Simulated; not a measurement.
## AlN (P6_3mc), rigid cleavage

Computed with DFT PBE, scalar-relativistic, plane waves, PAW. Cutoff 420 eV, Γ-centred 8×8×3 k-points, Gaussian smearing of 0.05 eV. No spin polarisation. Energies are free energies at this smearing, counted from the undisturbed cell; pressure is positive in compression.

Reference structure (relaxed at this level):

```xyz
8
Lattice="-3.1302 0.0000 0.0000 -1.5651 -2.7109 0.0000 0.0000 0.0000 10.0360" Properties=species:S:1:pos:R:3 pbc="T T T"
Al   -1.5651   -0.9036    6.5697
Al   -1.5651   -0.9036    1.5517
Al   -3.1302   -1.8072    9.0787
Al   -3.1302   -1.8072    4.0607
N    -1.5651   -0.9036    8.4843
N    -1.5651   -0.9036    3.4663
N    -3.1302   -1.8072    0.9573
N    -3.1302   -1.8072    5.9753
```

The cut lies on the cell's a–b face, a (0 0 1) plane (indices in the standard cell, whose axes needn't be the Cartesian ones shown) of area 8.49 Å², between layers 1.91 Å apart. Vector c is lengthened by d along the normal with the atoms' Cartesian places fixed: one unrelaxed cut a cell.

Task: Over the sampled range (-0.30 to 6.00), is the undisturbed cell the lowest point?

Result: Yes, every other sampled point lies higher.

Task: Does the gap on the k-mesh survive along the scan?

Result: It is 4.03 eV at the start and reads zero at d (Å) = 1.50, 2.00, 3.00, 4.50, 6.00. Where the gap reads zero the k-mesh, chosen for the insulator, is on the coarse side.

The scan:

| d (Å) | energy (J/m²) |
| --- | --- |
| -0.30 | 1.82 |
| -0.15 | 0.35 |
| 0.00 | 0.00 |
| 0.25 | 0.53 |
| 0.50 | 1.56 |
| 0.75 | 2.66 |
| 1.00 | 3.68 |
| 1.50 | 5.31 |
| 2.00 | 6.34 |
| 3.00 | 7.10 |
| 4.50 | 7.25 |
| 6.00 | 7.30 |

Cost: 12 runs of about 0.72 core-minutes in all, on Intel Xeon Platinum 8581C (Emerald Rapids) (shared hosts).